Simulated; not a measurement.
TiAu: energy against total moment

Method: DFT PBE, scalar-relativistic, plane waves, PAW.

```
Ti Au
1.0
     4.61507    0.00000    0.00000
     0.00000    2.95519    0.00000
     0.00000    0.00000    4.94751
Ti Au
2 2
Cartesian
  1.1538 0.0000 4.0579
  3.4613 0.0000 0.8896
  1.1538 1.4776 1.6035
  3.4613 1.4776 3.3440
```

* plane-wave cutoff: 420 eV
* Γ-centred k-mesh: 10×14×8
* occupation rule: Gaussian smearing, 0.1 eV

The total moment of the cell is held at each value, at fixed atoms.

Site moments are spin moments in atom-centred spheres that scale with the neighbour distance.

| held moment (μB/cell) | E above lowest (meV/atom) | P (GPa) | site moments (μB) |
| --- | --- | --- | --- |
| 0.00 | ? | ? | ? |
| 0.50 | 17.3 | 0.7 | Ti +0.22 (×2) |
| 1.00 | 9.7 | 0.9 | Ti +0.42 (×2) |
| 1.50 | ? | ? | ? |
| 2.00 | 0.0 | 2.1 | Ti +0.79 (×2) |
| 2.50 | ? | ? | ? |
| 3.00 | 35.1 | 3.8 | Ti +1.08 (×2), Au +0.10 (×2) |
| 3.50 | 69.0 | 4.7 | Ti +1.22 (×2), Au +0.14 (×2) |
| 4.00 | 116.5 | 5.8 | Ti +1.36 (×2), Au +0.18 (×2) |

(1) Fill in the withheld rows.

## Answers

(1) The withheld rows:

```csv
held moment (μB/cell),E above lowest (meV/atom),P (GPa),site moments (μB)
0.00,27.4,0.6,none over 0.05
1.50,2.0,1.5,Ti +0.61 (×2)
2.50,11.6,2.9,"Ti +0.94 (×2), Au +0.07 (×2)"
```

Cost: 9 runs of about 12 core-minutes in all, on Arm Neoverse V1 (shared hosts).